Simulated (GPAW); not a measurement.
Set up this calculation in GPAW 26.7.0, as an ASE script.

```
Task                : equation of state
Functional          : PBEsol
Potentials or basis : PAW data sets generated in the run's folder for this functional
Cutoff              : 800 eV
Basis               : pw
k mesh              : 9 × 9 × 9
Occupations         : fermi-dirac, width 0.05 eV
Spin                : no spin polarisation
Ranks               : 4
Maxiter             : 150
Eos scales          : [0.94, 0.96, 0.98, 1.0, 1.02, 1.04, 1.06]
```

Crystal: BW.

```xyz
4
Lattice="1.5809 -4.2411 0.0000 1.5809 4.2411 0.0000 0.0000 0.0000 3.0951" Properties=species:S:1:pos:R:3 pbc="T T T"
W     1.5809    3.0145    0.7738
W     1.5809   -3.0145    2.3213
B     1.5809    0.5176    0.7738
B     1.5809   -0.5176    2.3213
```

The cell comes from a database or a generator and needn't be the stable form of this composition.

These files were run (other wordings do the same):

run.py

```python
from ase import Atoms
from ase.eos import EquationOfState
from ase.io import Trajectory
from ase.units import GPa
from ase.parallel import parprint
from gpaw import GPAW, PW, setup_paths

setup_paths.insert(0, '.')

atoms = Atoms(['W', 'W', 'B', 'B'],
              cell=[[1.58090606, -4.24111568, 0.0],
                    [1.58090606, 4.24111568, 0.0],
                    [0.0, 0.0, 3.0951265]],
              scaled_positions=[[0.14461477, 0.85538523, 0.25],
                                [0.85538523, 0.14461477, 0.75],
                                [0.43897816, 0.56102184, 0.25],
                                [0.56102184, 0.43897816, 0.75]],
              pbc=True)

traj = Trajectory('eos.traj', 'w')
volumes, energies = [], []
for x in [0.94, 0.96, 0.98, 1.0, 1.02, 1.04, 1.06]:
    a = atoms.copy()
    a.set_cell(atoms.cell * x**(1 / 3), scale_atoms=True)
    calc = GPAW(mode=PW(800),
                xc='PBEsol',
                kpts={'size': (9, 9, 9), 'gamma': True},
                occupations={'name': 'fermi-dirac', 'width': 0.05},
                nbands=33,
                convergence={'density': 1e-05, 'energy': 1e-05},
                maxiter=150,
                txt=f'eos-{x:.2f}.txt')
    a.calc = calc
    energies.append(a.get_potential_energy(force_consistent=True))
    volumes.append(a.get_volume())
    p = -a.get_stress()[:3].mean() / GPa
    calc.write(f'eos-{x:.2f}.gpw')
    traj.write(a)
    parprint(f'{x:.2f} {volumes[-1]:10.4f} A^3 {energies[-1]:14.6f} eV {p:9.3f} GPa', flush=True)

v0, e0, B = EquationOfState(volumes, energies, eos='birchmurnaghan').fit()
parprint(f'V0 = {v0:.4f} A^3, E0 = {e0:.6f} eV, B0 = {B / GPa:.2f} GPa')
```

Potentials or basis: PAW data sets generated in the run's folder for this functional, pw.

Launch:

```bash
$ gpaw-setup -f PBEsol B W
$ OMP_NUM_THREADS=1 mpirun -n 4 gpaw python run.py
```

It gave:

- Equilibrium volume: 10.26 Å³/atom
- Bulk modulus at fixed shape and positions: 362 GPa
- Pressure derivative of the bulk modulus: 4.2

Caveat: the cell was scaled at fixed shape and fractional positions, which overstates the stiffness of a crystal with free parameters, most of all of layers and chains.

Wall time 9.6 min on 4 MPI ranks on Arm Neoverse V1 (shared host), peak memory 0.47 GiB a rank.
